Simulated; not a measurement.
# BW: properties at the relaxed cell

An exercise on one series of results from a longer session: the logs are not shown, and one member is left open.

Program: an electronic-structure code. Level of theory: DFT PBE, scalar-relativistic, plane waves, PAW. These are calculated values, not measurements.

## Starting point

It takes space group Cmcm (No. 63, orthorhombic). Conventional cell: a = 3.179 Å, b = 8.509 Å, c = 3.102 Å, α = 90.00°, β = 90.00°, γ = 90.00°. Around B (site symmetry m2m) lie 2 B at 1.87 Å and 7 W at 2.33 to 2.51 Å. W (site symmetry m2m) is surrounded by 7 B at 2.33 to 2.51 Å.

Structure file:

```
B W
1.0
     1.58968   -4.25472    0.00000
     1.58968    4.25472    0.00000
     0.00000    0.00000    3.10223
B W
2 2
Direct
  0.56099 0.43901 0.25000
  0.43901 0.56099 0.75000
  0.85544 0.14456 0.25000
  0.14456 0.85544 0.75000
```

It goes back to an entry of the Materials Project, which need not be the stable form.

This cell was relaxed beforehand with the same method: volume 10.49 Å³/atom, gap on the mesh none (metal).

The first run:

input.yaml reads:

```yaml
crystal:
  lattice:
    - [1.5736263771, -4.2117448288, 0.0]
    - [1.5736263771, 4.2117448288, 0.0]
    - [0.0, 0.0, 3.0708945211]
  atoms:
    - { symbol: B, position: [0.5609919806, 0.4390080194, 0.25] }
    - { symbol: B, position: [0.4390080194, 0.5609919806, 0.75] }
    - { symbol: W, position: [0.8554418684, 0.1445581316, 0.25] }
    - { symbol: W, position: [0.1445581316, 0.8554418684, 0.75] }
basis:
  ecutwfc: 420
kpoints:
  mp_grid: { grid: [14, 14, 14] }
hamiltonian:
  xc: pbe
scf:
  occupations: { method: gaussian, width: 0.1 }
output:
  forces: true
  stress: true
  eigenvalues: true
relax:
  adjacent_minimum: "off"
  f_tol: 0.01
  max_steps: 30
  cell: { stress_tol: 0.1, fix: [volume] }
```

Run with:

```sh
$ dft run input.yaml --threads 1 --pin off --max-ram 2560MiB --backend cpu --events-out ev --progress --plain --runs-dir out
```

Among the steps run: The cell scaled to 0.97 of its volume; Volume × 1.03; The cell scaled to 0.94 of its volume; The cell scaled to 1.06 of its volume; Volume × 0.91; Volume × 1.10; Volume × 0.88.

One of the session's tables, all rows but one given; the rest of the session is left out.

It belongs to the step «Energy against volume». 

| volume (Å³/atom) | energy above the lowest point (meV/atom) | pressure (GPa) |
| --- | --- | --- |
| 9.232 | 199.5 | 56.75 |
| 9.547 | ? | ? |
| 9.862 | 44.5 | 23.95 |
| 10.177 | 10.5 | 11.04 |
| 10.491 | 0.0 | 0.00 |
| 10.806 | 9.6 | -9.44 |
| 11.121 | 36.3 | -17.49 |
| 11.540 | 94.3 | -26.39 |

Estimate the missing values for volume (Å³/atom) = 9.547.

Worked estimate for «energy above the lowest point (meV/atom)». A straight line through the neighbours (9.232, 199.5) and (9.862, 44.5) gives 199.5 + (44.5 − 199.5) × (9.547 − 9.232) / (9.862 − 9.232) = 122.0; a parabola fitted to 3 rows on both sides gives 107.5.

As computed: energy above the lowest point (meV/atom): 105.9; pressure (GPa): 39.06. In «energy above the lowest point (meV/atom)» the line misses by +16.1 and the parabola by +1.6.

Wall times with 4 atoms in the input, where recorded: PBE fixed-volume relaxation (7 runs), 75 s to 2.5 min each; PBE cell relaxation, 2.1 min. They ran on one thread of Arm Neoverse V1. This isn't a like-for-like benchmark. The hosts were shared, so the times are rough. The program was a development build.
